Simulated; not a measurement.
GdSF

Method: PBE+U (U_eff = 6 eV on Gd 4f), scalar-relativistic; collinear spin; PAW, 420 eV, Γ-centred 6×6×4 mesh, 0.05 eV Gaussian smearing. The datasets are the program's generated set soft_2.

```
Gd S F
1.0
     3.85398    0.00000    0.00000
     0.00000    3.85398    0.00000
     0.00000    0.00000    6.93195
Gd S F
2 2 2
Direct
  0.50000 0.00000 0.23049
  0.00000 0.50000 0.76951
  0.50000 0.00000 0.64449
  0.00000 0.50000 0.35551
  0.00000 0.00000 0.00000
  0.50000 0.50000 0.00000
```

The chain of runs began from a cell as deposited in COD, expanded in volume.

Magnetic state: ferromagnetic, site spin moments Gd 6.93; S -0.05 μB.

Path: Γ–X–M–Γ–Z–R–A–Z | X–R | M–A, with Γ = (0.000, 0.000, 0.000), X = (0.000, 0.500, 0.000), M = (0.500, 0.500, 0.000), Z = (0.000, 0.000, 0.500), R = (0.000, 0.500, 0.500), A = (0.500, 0.500, 0.500) in reciprocal vectors of the calculation's cell.

Is it a metal or an insulator, and if it has a gap, where are the band edges on this path?

An insulator with a gap of 1.04 eV on the path, the valence band topping at Γ and the conduction band bottoming at Γ; the smallest direct gap is 1.04 eV.

Bands as a text map, energy in eV from the Fermi level (dashes), each leg drawn with the same width, + spin up, o spin down, # both:
```
  3.71 |#oo####o##o  +  ####o##ooooooo#oo+++  +++  ++++#oooo##+++++        
  3.43 |######oooooo#oo#oo###############o######oooo######ooooooo##oooooooo
  3.14 |++++###oooo#ooooo####+++++++++oo ##oooooooooooo+#+ooo####oooooooooo
  2.86 |+ oo+++++++     ++o# ++++     ++#             +   +++              
  2.57 |oo++#             + #ooo       #+              #                   
  2.29 |++                   +++oo    o                                    
  2.00 |   o               o    ++oo o#+               +o                  
  1.71 |   +               +      ++o#+                 +o                 
  1.43 |  o                       oo+                   ++                 
  1.14 | o+                 o oooo +++                   +                 
  0.86 |o                   +o   ++                                        
  0.57 |++                   ++++                                          
  0.29 |                                                                   
  0.00 |-------------------------------------------------------------------
 -0.29 |                                                                   
 -0.57 |#+                  +########+                   #                 
 -0.86 |#####              #####     #+##+              #                  
 -1.14 |  ## #            # o   #o    #  o#           ###                  
 -1.43 |      #       oo##       +#o # #   ###     oo##       #####ooo     
 -1.71 |   ##o #######+##  +       +#  ##o#   #######  # #####     +++#####
 -2.00 |+    +#  ####o ### o +++#######  ##   o########  #            o####
 -2.29 |o########    +#++####ooo     # #######+     #   # ############+    
 -2.57 |  #               #o                           ##                  
 -2.86 |   ##+             +        o####            ####o                 
 -3.14 |  #####           ##o  oo###+  o #           o#  +                 
 -3.43 |##    ####       #  +##++      +o #oooo     o#    ######ooo        
 -3.71 |          #ooooo##              +##++++##ooo#           +++oooooooo
 -4.00 |           ++++##                        +++               ++++++++
        Γ      X      M      Γ      Z      R      A      ZX       RM      A
```

Formal charges Gd³⁺, S²⁻, F⁻ leave Gd³⁺ with an open 4f⁷ shell. A part-filled shell gives a gap only if something splits it: here on each such atom exchange fills one spin channel and leaves the other empty, so the half-filled shell acts almost as a closed one, and the gap is 1.04 eV.

Within 0.6 eV of the edges the projected states are 83 % S 3p at the top of the valence band and 92 % Gd 5d at the bottom of the conduction band. Crossing the gap moves an electron from the anion's filled p shell to the metal's empty orbitals, as in polar semiconductors.

No spin–orbit coupling, a notable omission for heavy elements. The run wasn't fully tested for a lower electronic state. Site moments are of spin, integrated over atomic spheres.

The run behind this (6 atoms in its input, 2 SCF iterations) needed 41 s on 4 threads of Arm Neoverse V1, with a peak memory of 1.3 GiB. The command was `dft run input.yaml --threads 4 --pin off --max-ram 8192MiB --backend cpu --events-out ev --progress --plain --runs-dir out`. The host was shared, and the program was a development build.
